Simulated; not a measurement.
SnSb: the change of pressure and energy less free atoms with volume scale

Results calculated with an electronic-structure code, not measured. Periodic Kohn-Sham DFT of a crystal at fixed atoms, scaled to volume_scale times the given cell; pressure positive in compression, energy less spherical unpolarised free atoms, largest_vzz the field gradient of largest size among the nuclei.

The cell before it is scaled or strained (space group Fm-3m, No. 225):
```
SnSb
1.0
      0.0000     3.0650     3.0650
      3.0650     0.0000     3.0650
      3.0650     3.0650     0.0000
Sn Sb
1 1
Direct
  0.00000 0.00000 0.00000
  0.50000 0.50000 0.50000
```

Settings of every row: method all-electron LAPW; functional PBE; relativity scalar; k mesh 10x10x10; filling fermi-dirac; smearing width 0.05 eV; basis error target 1 meV/atom; nucleus gaussian.

Atom start moment: 0 on all atoms.

Limits: no spin-orbit coupling on heavy atoms.

| row | volume scale | V (Å³/atom) | pressure (GPa) | energy less free atoms (eV/atom) |
| --- | --- | --- | --- | --- |
| 1 | 0.95 | 27.354 | 5.065 | -3.9347 |
| 2 | 0.975 | 28.073 | 3.264 | -3.9533 |
| 3 | 1 | 28.793 | ? | ? |
| 4 | 1.025 | 29.513 | 0.307 | -3.9688 |
| 5 | 1.05 | 30.233 | -0.887 | -3.9674 |

Question: what pressure and energy less free atoms should row 3 give?

Worked fit of pressure. Take u = (V_r/V)^(2/3) − 1 with V_r = 28.793 Å³ an atom, which is twice the finite (Eulerian) strain; such expansions in the strain, on which the Birch-Murnaghan equation of state is built, carry the rest volume and the bulk modulus. The shown rows have u = 0.03477, 0.01703, -0.01633, -0.03201. Least squares give pressure = 1.6841 + 88.436 × u + 253.29 × u² GPa; a straight line predicts inner rows, each left out in turn, worse (root mean square 0.16 against 0.0011 GPa). All shown rows lie on it to the printed digit. The pressure vanishes at u = -0.0202, or V = 29.69 Å³ an atom, and there the bulk modulus at fixed shape and fractions is B = −V dP/dV = (2/3)(1 + u) dP/du = 51.1 GPa. The withheld row has u = 0, so the fit gives 1.6841 + 88.436 × (0) + 253.29 × (0)² = 1.684 GPa.

The calculation gave 1.683 GPa. The fit lies 0.001 GPa (0.017 % of the column's range) above it, one unit of the last digit.

Worked fit of energy less free atoms. Take u = (V_r/V)^(2/3) − 1 with V_r = 28.793 Å³ an atom, which is twice the finite (Eulerian) strain; such expansions in the strain, on which the Birch-Murnaghan equation of state is built, carry the rest volume and the bulk modulus. The shown rows have u = 0.03477, 0.01703, -0.01633, -0.03201. Least squares give energy less free atoms = −3.96437 + 0.458 × u + 11.366 × u² eV/atom; a straight line predicts inner rows, each left out in turn, worse (root mean square 0.0073 against 5.5e-05 eV/atom). All shown rows lie on it to the printed digit. Its lowest point lies at u = -0.0201, or V = 29.69 Å³ an atom, and the curvature there gives the bulk modulus at fixed shape and fractions, B = (4/9)(1 + u)² E″(u)/V = 52.4 GPa. The withheld row has u = 0, so the fit gives −3.96437 + 0.458 × (0) + 11.366 × (0)² = -3.9644 eV/atom.

The calculation gave -3.9644 eV/atom. The fit meets it to the printed digit.

Cost: 5 timed runs behind this (inputs of 2 atoms) needed 10 to 20 s of wall time each (median 12 s), on one thread (processor not recorded). The program was a development build.
